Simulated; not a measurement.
## PdRh under changes of volume

One of the cells (14.811 Å³/atom); the others are scaled copies at fixed shape and fractional positions:

```
CELL_PARAMETERS angstrom
1.37921 0.79629 4.49525
-1.37921 0.79629 4.49525
0.00000 -1.59258 4.49525
ATOMIC_POSITIONS crystal
Pd 0.00000 0.00000 0.00000
Rh 0.50000 0.50000 0.50000
```

The cell comes from a database or a generator and needn't be the stable form of this composition.

* Program: an electronic-structure code
* Functional: PBEsol
* Potentials or basis: all-electron LAPW, scalar-relativistic
* Cutoff: 265 eV (chosen from the basis error)
* Basis error allowed: 0.001 eV/atom
* k mesh: 11 × 11 × 11
* Occupations: fermi-dirac, width 0.05 eV
* Spin: no spin polarisation

```csv
volume (Å³/atom),energy over the lowest point (meV/atom),pressure (GPa)
13.922,0.00,1.8
14.218,1.73,-3.3
14.515,12.32,-7.8
14.811,30.65,-11.7
15.107,55.77,-15.2
15.403,?,?
15.699,122.94,-20.7
```

Task: What does the run at 15.403 Å³/atom give?

Result: Energy over the lowest point 86.78 meV/atom; pressure -18.1 GPa.

Worked out: A Birch-Murnaghan fit of order 3 (a polynomial in V^(-2/3)) to the other rows has its minimum at 14.02 Å³/atom with B0 = V·E''(V) = 248 GPa and B' = 5.3 at fixed shape and positions, which overstates the stiffness. It gives 86.77 meV/atom at 15.403 Å³/atom, against the run's 86.78, and -dE/dV = -18.2 GPa, against -18.1.

Energies are extrapolated to zero smearing.

Cost: 7 timed runs behind this (PBEsol single point; inputs of 2 atoms) took 92 to 99 s of wall time each (median 94 s), on one thread of Arm Neoverse N1. Launch command: `dft run input.yaml --threads 1 --pin off --max-ram 3072MiB --backend cpu --events-out ev --progress --plain --runs-dir out`. The hosts were shared, and the program was a development build.
